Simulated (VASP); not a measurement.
Runs of VASP 6.6.1 on MgO2. It takes space group Pa-3 (No. 205, cubic). The conventional cell has a = 4.829 Å, b = 4.829 Å, c = 4.829 Å, α = 90.00°, β = 90.00°, γ = 90.00°. Mg (site symmetry -3) has 6 O at 2.07 Å as nearest neighbours. Around O (site symmetry 3) lie 1 O at 1.50 Å. The cell is a database's computed one.

```tsv
task	level	cell	cutoff (eV)	smearing	gap on the mesh (eV)	pressure (GPa)	relaxed volume (Å³/atom)
relaxation of cell and atoms	PBE+D4	relaxed	600	fermi-dirac 0.05 eV	3.86	0.0	9.55
single point	PBE	as given	520	gaussian 0.014 eV	(c)	5.3	-
relaxation of cell and atoms	PBEsol+D3	relaxed	600	fermi-dirac 0.05 eV	(a)	0.0	9.31
relaxation of cell and atoms	PBE+D3(BJ)	relaxed	600	fermi-dirac 0.05 eV	(d)	0.0	9.49
relaxation of cell and atoms	PBE+D3	relaxed	600	fermi-dirac 0.05 eV	3.85	0.0	9.59
relaxation of cell and atoms	PBE+rVV10	relaxed	600	fermi-dirac 0.05 eV	3.80	0.0	9.61
relaxation of cell and atoms	PBE+TS	relaxed	600	fermi-dirac 0.05 eV	(b)	0.0	9.49
relaxation of cell and atoms	PBEsol+D3(BJ)	relaxed	600	fermi-dirac 0.05 eV	3.97	0.0	9.23
```

Alike in all rows: potentials or basis VASP PAW PBE potentials, release 64 (Mg, O); no spin polarisation; k mesh 6 × 6 × 6.

Problem. Fill in the values left out.

Solution. (a) 3.94; (b) 3.90; (c) 3.95; (d) 3.89.

Caveats: the PAW data sets were made with another functional, which shifts forces and pressure a little (some runs).

A k mesh can miss the band edges.

Time and hardware: 8 timed runs behind this (inputs of 12 atoms) needed 49 s to 7.2 min of wall time each (median 3.5 min), on one MPI rank of Intel Xeon 6975P-C (Granite Rapids). Of these: PBE single point, 49 s; PBEsol+D3 cell relaxation, 3.4 min; PBE+D3 cell relaxation, 3.4 min; PBE+D4 cell relaxation, 4 min. This isn't a like-for-like benchmark. The hosts were shared with other jobs, which can slow a run.
